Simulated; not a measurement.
**TiSe2 under changes of volume**

One of the cells (21.671 Å³/atom); the others are scaled copies at fixed shape and fractional positions:

```
CELL_PARAMETERS angstrom
3.53600 0.00000 0.00000
-1.76800 3.06227 0.00000
0.00000 0.00000 6.00400
ATOMIC_POSITIONS crystal
Se 0.66667 0.33333 0.74480
Se 0.33333 0.66667 0.25520
Ti 0.00000 0.00000 0.00000
```

```yaml
Program: an electronic-structure code
Functional: PBE
Potentials_or_basis: built-in PAW
Cutoff: "420 eV (not typed: the program's choice for these potentials)"
k_mesh: 9 × 9 × 5
Occupations: fermi-dirac, width 0.05 eV
Spin: no spin polarisation
```

```csv
volume (Å³/atom),energy over the lowest point (meV/atom),pressure (GPa),largest force (eV/Å)
20.371,36.42,7.4,0.744
20.804,?,?,?
21.237,7.93,3.3,0.280
21.671,1.65,1.5,0.072
22.104,0.00,-0.2,0.122
22.538,2.52,-1.6,0.302
22.971,8.81,-3.0,0.470
```

Question: What does the run at 20.804 Å³/atom give?

Answer: Energy over the lowest point 19.33 meV/atom; pressure 5.2 GPa; largest force 0.503 eV/Å.

Worked out: A Birch-Murnaghan fit of order 3 (a polynomial in V^(-2/3)) to the other rows has its minimum at 22.05 Å³/atom with B0 = V·E''(V) = 79 GPa and B' = 4.2 at fixed shape and positions, which overstates the stiffness. It gives 19.33 meV/atom at 20.804 Å³/atom, against the run's 19.33, and -dE/dV = 5.2 GPa, against 5.2.

Energies are extrapolated to zero smearing.

Caveats: this functional lacks dispersion, which binds the layers, so the pressure and a relaxed spacing across them are unreliable.

Run times: 7 timed runs behind this (PBE single point; inputs of 3 atoms) took 4 to 7.1 s of wall time each (median 5.2 s), on one thread of Intel Xeon at 2.3 GHz. Launch command: `dft run input.yaml --threads 1 --pin off --max-ram 3584MiB --backend cpu --events-out ev --progress --plain --runs-dir out`. The hosts were shared, so the times are rough. The program was a development build.
